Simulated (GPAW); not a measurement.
Cr, 1 atom in the cell. The typed cell holds 1 atom: a = 2.564 Å, b = 2.575 Å, c = 2.614 Å, α = 60.73°, β = 61.16°, γ = 60.86°. This isn't the form of Cr at room conditions, which is bcc. The cell isn't the ideal one: cell sheared at random, sigma 0.01, atoms nudged by 0.01 Å.

```yaml
Program: GPAW 26.7.0
Task: one-shot levels on a semilocal density
Functional: LDA
Potentials_or_basis: the program's PAW data sets (release 1.2.1) made for this functional
Cutoff: 500 eV
Basis: pw
k_mesh: 5 × 5 × 5
Occupations: fermi-dirac, width 0.05 eV
Spin: collinear spin, ferromagnetic start
Starting_moments: "[3.0] μB"
Maxiter: 150
hybrids_on_these_orbitals: "[\"HSE06\", \"PBE0\", \"YS-PBE0\"]"
Symmetry: point_group=False
```

Potentials or basis: the program's PAW data sets (release 1.2.1) made for this functional, pw.

Command:

```bash
$ OMP_NUM_THREADS=1 python run.py
```

Hardware: 1 thread of Arm Neoverse V2, with other jobs on the host.

How long does it take, and how much memory?

It took 7.4 min on 1 thread of Arm Neoverse V2, on a shared host, peak memory 0.26 GiB. Counts: scf iterations 16, plane waves 329, bands 13, k points 63.
